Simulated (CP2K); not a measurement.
TiSi in CP2K: the effect of dispersion

The system is TiSi.

```
CELL_PARAMETERS angstrom
3.79895 0.00000 0.00000
0.00000 2.80027 0.00000
0.00000 0.46896 2.76073
ATOMIC_POSITIONS crystal
Ti 0.00000 0.04484 0.04484
Si 0.50000 0.55666 0.55666
```

The cell comes from a database or a generator and needn't be the stable form of this composition.

Alike in all runs:

```yaml
Program: CP2K 2026.2
Task: single point
Functional: r2SCAN
Potentials_or_basis: POTENTIAL_UZH Ti GTH-SCAN-q12, Si GTH-SCAN-q4; TZVP-MOLOPT-SCAN-GTH basis
Density_cutoff: 9184 eV
k_mesh: 7 × 10 × 10
Occupations: fermi-dirac, width 0.05 eV
Spin: no spin polarisation
```

Q: One run gave: pressure -4.6 GPa. Which dispersion did it use?
A. rVV10
B. D4
C. D3(BJ)
D. none
E. D3(BJ)+ATM

A: C.

| dispersion | pressure (GPa) |
| --- | --- |
| none | -1.7 |
| D3(BJ) | -4.6 |
| D4 | -3.0 |
| rVV10 | -2.3 |
| D3(BJ)+ATM | -4.0 |

Caveats: the basis of atomic orbitals isn't converged, which shifts pressures, moduli and gaps; pairwise dispersion overbinds metals, which lowers pressure and volume (some runs).

Run times: 5 timed runs behind this (inputs of 2 atoms) took 3.4 to 3.8 min of wall time each (median 3.5 min), on one thread of Arm Neoverse V1. For example: r2SCAN single point, 3.4 min; r2SCAN+D4 single point, 3.5 min. The times give a sense of scale, and aren't a controlled comparison. The hosts were shared with other jobs, which can slow a run.
